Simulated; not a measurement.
# In2Au: under pressure

One table from this session's results is given with a row withheld; the runs are named, their logs left out.

Method: DFT PBE, scalar-relativistic, plane waves, PAW.

### The structure to begin with

It takes space group Fm-3m (No. 225, cubic). The conventional cell has a = 6.502 Å, b = 6.502 Å, c = 6.502 Å, α = 90.00°, β = 90.00°, γ = 90.00°. In (site symmetry -43m) has 4 Au at 2.82 Å as nearest neighbours. Au (site symmetry m-3m) has 8 In at 2.82 Å as nearest neighbours.

Structure file:

```cif
data_structure
_symmetry_space_group_name_H-M 'P 1'
_symmetry_Int_Tables_number 1
_cell_length_a 4.5976
_cell_length_b 4.5976
_cell_length_c 4.5976
_cell_angle_alpha 60.000
_cell_angle_beta 60.000
_cell_angle_gamma 60.000
_cell_volume 68.72
loop_
_atom_site_label
_atom_site_type_symbol
_atom_site_fract_x
_atom_site_fract_y
_atom_site_fract_z
_atom_site_occupancy
In1 In 0.25000 0.25000 0.25000 1
In2 In 0.75000 0.75000 0.75000 1
Au1 Au 0.00000 0.00000 0.00000 1
```

The structure comes from the Crystallography Open Database.

Set-up of the first run:

(A quick probe on a coarse mesh, which set the mesh and smearing, is not shown.)

Input file input.yaml:

```yaml
crystal:
  lattice:
    - [0.0, 3.251, 3.251]
    - [3.251, 0.0, 3.251]
    - [3.251, 3.251, 0.0]
  atoms:
    - { symbol: In, position: [0.25, 0.25, 0.25] }
    - { symbol: In, position: [0.75, 0.75, 0.75] }
    - { symbol: Au, position: [0.0, 0.0, 0.0] }
basis:
  ecutwfc: 420
kpoints:
  mp_grid: { grid: [12, 12, 12] }
hamiltonian:
  xc: pbe
scf:
  occupations: { method: gaussian, width: 0.1 }
output:
  forces: true
  stress: true
  eigenvalues: true
relax:
  adjacent_minimum: "off"
  f_tol: 0.005
  max_steps: 80
  cell: { stress_tol: 0.05 }
```

Steps of the session up to this table: Relaxing cell and atoms; Relaxation repeated from the new cell; -3 GPa; Target pressure 3 GPa; Relaxing at 8 GPa; Relaxing at 15 GPa; 30 GPa; Relaxing at 60 GPa.

One table of the session follows, with a row left open; its other results are not shown here.

Lengths are those of the vectors of the cell that was run:

```
P (GPa)  V (Å³/atom)  a (Å)  b (Å)  c (Å)  ΔH (eV/atom)
     -3        26.80  4.844  4.844  4.844        -0.484
      0        25.00  4.734  4.734  4.734         0.000
      3        23.79  4.656  4.656  4.656         0.457
      8        22.35  4.560  4.560  4.560         1.174
     15        21.02  4.468  4.468  4.468         2.119
     30            ?      ?      ?      ?             ?
     60        17.20  4.179  4.179  4.179         7.392
```

Q: Estimate the row for P (GPa) = 30 from the others.

Worked estimate for «V (Å³/atom)». A straight line through the neighbours (15, 21.02) and (60, 17.20) gives 21.02 + (17.20 − 21.02) × (30 − 15) / (60 − 15) = 19.75; a parabola fitted to 3 rows on both sides gives 18.84.

**Answer.** V (Å³/atom): 19.25; a (Å): 4.339; b (Å): 4.339; c (Å): 4.339; ΔH (eV/atom): 3.997. In «V (Å³/atom)» the line misses by +0.50 and the parabola by -0.41.

ΔH is E + PV over the energy at zero pressure; a, b and c are the vectors of the computed cell. 

Limits of these values: Other structures may take over in this range; these runs cannot find them.

Timing: 9 timed runs behind this (inputs of 3 atoms) took 1 to 35 s of wall time each (median 28 s), on 1 to 2 threads of Arm Neoverse V2 (where recorded). For example: PBE single point, 1 s on 2 threads; PBE cell relaxation (2 runs), 9 to 23 s each on 2 threads. This isn't a like-for-like benchmark. Some hosts were shared, so the times are rough. The program was a development build.
